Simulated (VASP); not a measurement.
Write the native input for VASP 6.6.1 that does the following.

| Item | Value |
| --- | --- |
| Task | electric field gradients |
| Functional | PBE |
| Potentials or basis | VASP PAW PBE potentials, release 64 (Mn_pv, Ir) |
| Cutoff | 520 eV |
| k mesh | 13 × 13 × 10 |
| Occupations | fermi-dirac, width 0.08 eV |
| Spin | collinear spin, typed start |
| Starting moments | [4.0, 0.0] μB |
| Dipole correction | no |
| Further INCAR settings | ALGO = Normal; EDIFF = 1e-08; NBANDS = 22 |

The structure of MnIr lies in POSCAR:

```
MnIr
1.0
    2.7258966415      0.0000000000      0.0000000000
    0.0000000000      2.7258966415      0.0000000000
    0.0000000000      0.0000000000      3.6430000000
Mn Ir
1 1
Direct
    0.5000000000      0.5000000000      0.5000000000
    0.0000000000      0.0000000000      0.0000000000
```

The input as run:

INCAR

```
  ALGO = Normal
  EDIFF = 1E-8
  ENCUT = 520
  GGA = PE
  ISIF = 2
  ISMEAR = -1
  ISPIN = 2
  LASPH = True
  LCHARG = False
  LEFG = True
  LMAXMIX = 4
  LORBIT = 11
  LREAL = False
  LWAVE = False
  MAGMOM = 4 0
  NBANDS = 22
  NELM = 150
  PREC = Accurate
  SIGMA = 0.08
```

KPOINTS

```
k-points
0
Gamma
  13 13 10
```

Potentials or basis: VASP PAW PBE potentials, release 64 (Mn_pv, Ir).

Launch:

```console
$ cat potpaw_PBE.64/Mn_pv/POTCAR potpaw_PBE.64/Ir/POTCAR > POTCAR
$ mpirun -np 1 vasp_std > vasp.out
```

Results of the run:

The pressure is -8.9 GPa. The band gap on the k mesh is none (metal or under the smearing width) and the net moment is 1.72 μB per cell. The site moments are Mn +1.86; Ir -0.18 μB and the valence electrons inside the program's atomic spheres are Mn 11.69; Ir 8.35.

Wall time 2.2 min on 1 thread of Intel(R) Xeon(R) Platinum 8488C (Sapphire Rapids), on a shared host, peak memory 0.26 GiB.
